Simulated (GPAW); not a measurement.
Crystal: Ta.

```xyz
2
Lattice="2.9004 0.0000 0.0000 -1.4502 2.5118 0.0000 0.0000 0.0000 5.1663" Properties=species:S:1:pos:R:3 pbc="T T T"
Ta    0.0000    1.6745    1.2916
Ta    1.4502    0.8373    3.8747
```

This isn't the form of Ta at room conditions, which is bcc.

```yaml
Program: GPAW 26.7.0
Task: relaxation of cell and atoms
Functional: PBEsol
Dispersion: D4
Potentials_or_basis: PAW data sets generated in the run's folder for this functional
Cutoff: 600 eV
Basis: pw
k_mesh: 9 × 9 × 5
Occupations: fermi-dirac, width 0.05 eV
Spin: no spin polarisation
```

At the start: pressure -8.3 GPa; volume 18.82 Å³/atom.

Task: Where does the relaxation end?

Result: Over 6 steps the energy falls by 23.2 meV/atom and the volume is 18.02 Å³/atom (-4.2 %); space group P6_3/mmc (No. 194, to 0.05 Å).

The path:
| step | energy change (eV) | largest force (eV/Å) | pressure (GPa) | volume (Å³) |
| --- | --- | --- | --- | --- |
| 1 | 0.0000 | 0.0000 | -8.28 | 37.64 |
| 2 | -0.0324 | 0.0001 | -4.53 | 36.86 |
| 3 | -0.0457 | 0.0000 | 0.28 | 35.97 |
| 4 | -0.0459 | 0.0000 | 0.08 | 36.01 |
| 5 | -0.0463 | 0.0000 | -0.13 | 36.05 |
| 6 | -0.0464 | 0.0000 | -0.07 | 36.04 |

Final structure:
```
CELL_PARAMETERS angstrom
2.84938 0.00000 0.00000
-1.42469 2.46763 0.00000
0.00000 0.00000 5.12632
ATOMIC_POSITIONS crystal
Ta 0.33333 0.66667 0.25000
Ta 0.66667 0.33333 0.75000
```

Caveat: the real-space grid changes only in steps as the cell moves; pairwise dispersion overbinds metals, which lowers pressure and volume.

Cost: the PBEsol+D4 cell relaxation behind this (2 atoms in its input) needed 2.6 min on one thread of Arm Neoverse V2. The host was shared, so the time is rough.
